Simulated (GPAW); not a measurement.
Set up this calculation in GPAW 26.7.0, as an ASE script.

```
Task                : single point
Functional          : PBEsol
Potentials or basis : PAW data sets generated in the run's folder for this functional
Cutoff              : 600 eV
Basis               : pw
k mesh              : 9 × 9 × 9
Occupations         : fermi-dirac, width 0.05 eV
Spin                : no spin polarisation
Maxiter             : 150
```

CuPd (Skaergaardite):

```
Pd Cu
1.0
     2.98800    0.00000    0.00000
     0.00000    2.98800    0.00000
     0.00000    0.00000    2.98800
Pd Cu
1 1
Direct
  0.50000 0.50000 0.50000
  0.00000 0.00000 0.00000
```

One way to write it, as run:

run.py

```python
from ase import Atoms
from ase.dft.bandgap import bandgap
from ase.io import write
from ase.units import GPa
from gpaw import GPAW, PW, setup_paths

setup_paths.insert(0, '.')

atoms = Atoms(['Pd', 'Cu'],
              cell=[[2.988, 0.0, 0.0],
                    [0.0, 2.988, 0.0],
                    [0.0, 0.0, 2.988]],
              scaled_positions=[[0.5, 0.5, 0.5],
                                [0.0, 0.0, 0.0]],
              pbc=True)

calc = GPAW(mode=PW(600),
            xc='PBEsol',
            kpts={'size': (9, 9, 9), 'gamma': True},
            occupations={'name': 'fermi-dirac', 'width': 0.05},
            nbands=26,
            convergence={'density': 1e-05, 'energy': 1e-05},
            maxiter=150,
            txt='gpaw.txt')
atoms.calc = calc
energy = atoms.get_potential_energy()
forces = atoms.get_forces()
stress = atoms.get_stress()
calc.write('gs.gpw')
write('result.traj', atoms)
print(f'Energy: {energy:.6f} eV')
print('Forces (eV/A):')
print(forces.round(4))
print('Stress (GPa):', (stress / GPa).round(3))
print('Fermi level:', round(calc.get_fermi_level(), 4), 'eV')
print(f'Gap: {bandgap(calc)[0]:.4f} eV, direct: {bandgap(calc, direct=True)[0]:.4f} eV')
```

Potentials or basis: PAW data sets generated in the run's folder for this functional, pw.

The run is started by

```bash
$ gpaw-setup -f PBEsol Cu Pd
$ OMP_NUM_THREADS=1 python run.py
```

It gave:

| Item | Value |
| --- | --- |
| Pressure | -3.4 GPa |
| Band gap on the k mesh | none (metal or under the smearing width) |

Caveat: with these Cu and Au data sets, volumes or pressures lay over 1.5 % or 2 GPa off other programs in two to four cells of ten.

It took 26 s on 1 thread of Arm Neoverse V1, with other jobs on the host, peak memory 0.15 GiB.
